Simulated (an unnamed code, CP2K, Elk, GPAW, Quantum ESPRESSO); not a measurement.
# Fitting the LDA energy curve of Sb

```cif
data_structure
_symmetry_space_group_name_H-M 'Im-3m'
_symmetry_Int_Tables_number 229
_cell_length_a 3.7427
_cell_length_b 3.7427
_cell_length_c 3.7427
_cell_angle_alpha 90.000
_cell_angle_beta 90.000
_cell_angle_gamma 90.000
_cell_volume 52.43
loop_
_atom_site_label
_atom_site_type_symbol
_atom_site_symmetry_multiplicity
_atom_site_Wyckoff_symbol
_atom_site_fract_x
_atom_site_fract_y
_atom_site_fract_z
_atom_site_occupancy
Sb1 Sb 2 a 0.00000 0.00000 0.00000 1
```

This isn't the form of Sb at room conditions, which is rhombohedral.

The cell was scaled at fixed shape and fractions and run with CP2K, GTH_POTENTIALS Sb GTH-PADE-q5; TZVP-MOLOPT-PBE-GTH basis; LDA, k mesh 10 × 10 × 10 on the cell of 1 atom, fermi-dirac occupations of 0.01 eV, no spin polarisation, no spin-orbit coupling. Energies are those that the program minimises, any entropy of the smearing included. For a metal such a mesh isn't converged to the digits shown.

```csv
V (Å³/atom),energy over the lowest row (meV/atom)
24.6403,21.413
25.1646,8.866
25.6889,1.921
26.2131,0.000
26.7374,2.329
27.2616,?
27.7859,18.707
```

**Question.** Fit the third-order Birch-Murnaghan form, give V0, B0 and B′, and predict the energy left open.

**Answer.** With y = (V0/V)^(2/3), E = E0 + (9 V0 B0/16) [(y - 1)³ B′ + (y - 1)² (6 - 4y)]. Least squares through the rows shown give V0 = 26.1773 Å³/atom, E0 = -0.073 meV, B0 = 68.07 GPa (1 eV/Å³ = 160.218 GPa) and B′ = 4.63, with a largest miss of 0.063 meV, so B0 and B′ are loose. At V = 27.2616 the form with these constants gives 8.768 meV; the run gave 8.647 meV an atom. Other set-ups at this level, from all their volumes (Å³/atom, GPa): Elk, all-electron APW+lo, large basis: V0 25.756, B0 70.1; GPAW, the program's PAW data sets (release 1.2.1) made for this functional: V0 25.609, B0 70.35; the unnamed code, all-electron LAPW, scalar-relativistic: V0 25.747, B0 70.4; Quantum ESPRESSO, GBRV 1.5 LDA: V0 25.798, B0 70.38.

Wall time of the runs: LDA equation of state in the unnamed code, 8.5 s on one thread. They ran on various AMD EPYC, Arm Neoverse and Intel Xeon processors. The hosts were shared, and the unnamed code was a development build. Quantum ESPRESSO was version 7.5.
